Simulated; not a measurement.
## Notes on TeO₂

```xyz
12
Lattice="4.8385 0.0000 0.0000 0.0000 4.8385 0.0000 0.0000 0.0000 7.6574" Properties=species:S:1:pos:R:3 pbc="T T T"
Te    0.1350    0.1350    0.0000
Te    2.2843    2.5543    1.9143
Te    4.7035    4.7035    3.8287
Te    2.5543    2.2843    5.7430
O     0.7016    1.2677    1.4319
O     1.1516    3.1208    3.3463
O     4.1369    3.5708    5.2606
O     3.6870    1.7177    7.1749
O     3.1208    1.1516    4.3111
O     3.5708    4.1369    2.3968
O     1.7177    3.6870    0.4824
O     1.2677    0.7016    6.2254
```

Level: PBE, no spin polarisation; 420 eV; 5×5×4 Γ-centred mesh; fermi-dirac occupations (width 0.1 eV); the program, fixed geometry.

Question: Is it stable against the elements?

Answer: -0.96 eV an atom against the elements' usual phases (free molecules for gases, crystals otherwise, with no correction for O₂ or N₂), so it is bound against them; other compounds may still compete. Relaxing would lower it.

Question: Describe some of the short contacts.

Answer: Te–O at 1.91 Å: least valence density 0.96 e/Å³ and ELF 0.41 there. These are pseudo-fields; inside the PAW spheres they differ from the all-electron ones.

Question: Metal or insulator? Give the gap.

Answer: The gap is 2.90 eV, indirect (the least direct gap found is 2.96 eV).

Question: Is the cell too large or too small?

Answer: The pressure is 4.5 GPa (compression positive), so with the atoms held at these fractions the cell would first expand. The principal stresses 2.9, 5.3, 5.3 GPa differ, so its shape would change too.

Origin: a database entry at a rescaled volume. Caveats: no spin-orbit coupling, which can shift this gap by tenths of an eV.

Run time: the run behind this (12 atoms in its input) took 3 min of wall time on one thread (processor not recorded). The program was a development build.
